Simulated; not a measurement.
All numbers below come from an electronic-structure code, DFT PBE, scalar-relativistic, plane waves, PAW. All cells share a 420 eV cutoff and Γ-centred k meshes spaced about 0.3 Å⁻¹ or finer (0.25 for metals, 2π included). No spin polarisation.

A search over trial structures of TiB₂ gave this relaxed cell.

```cif
data_structure
_symmetry_space_group_name_H-M 'P6/mmm'
_symmetry_Int_Tables_number 191
_cell_length_a 3.0317
_cell_length_b 3.0317
_cell_length_c 3.2244
_cell_angle_alpha 90.000
_cell_angle_beta 90.000
_cell_angle_gamma 120.000
_cell_volume 25.67
loop_
_atom_site_label
_atom_site_type_symbol
_atom_site_symmetry_multiplicity
_atom_site_Wyckoff_symbol
_atom_site_fract_x
_atom_site_fract_y
_atom_site_fract_z
_atom_site_occupancy
Ti1 Ti 1 a 0.00000 0.00000 0.00000 1
B1 B 2 d 0.33333 0.66667 0.50000 1
```

Question: Is this structure dynamically stable?

Answer: As far as tested, yes. The phonons on a 3×3×2 q mesh of the computed 3-atom cell show no imaginary mode. (Phonon run: 12×12×12 k mesh, Gaussian smearing of 0.10 eV.) After random moves of the atoms it relaxes back. The optical modes at Γ run from 512 to 886 cm⁻¹, and the highest mode on the mesh lies at 897 cm⁻¹. The cell is of the AlB2 type. Around Ti lie 12 B at 2.38 Å; B is surrounded by 3 B at 1.75 Å and 6 Ti at 2.38 Å. It has the structure into which a cell as deposited in COD relaxes.

Phonons of metals hang on the k mesh and the smearing.

Wall times, where recorded: PBE cell relaxation (3 runs, 3 atoms), 13 s each on one thread; PBE phonon run, 2.1 min on 3 threads. They ran on Arm Neoverse V1. Launch command of the longest: `dft run input.yaml --threads 3 --pin off --max-ram 7680MiB --backend cpu --events-out ev --progress --plain --runs-dir out`. The times give a sense of scale, and aren't a controlled comparison. The hosts were shared, so the times are rough. The program was a development build.
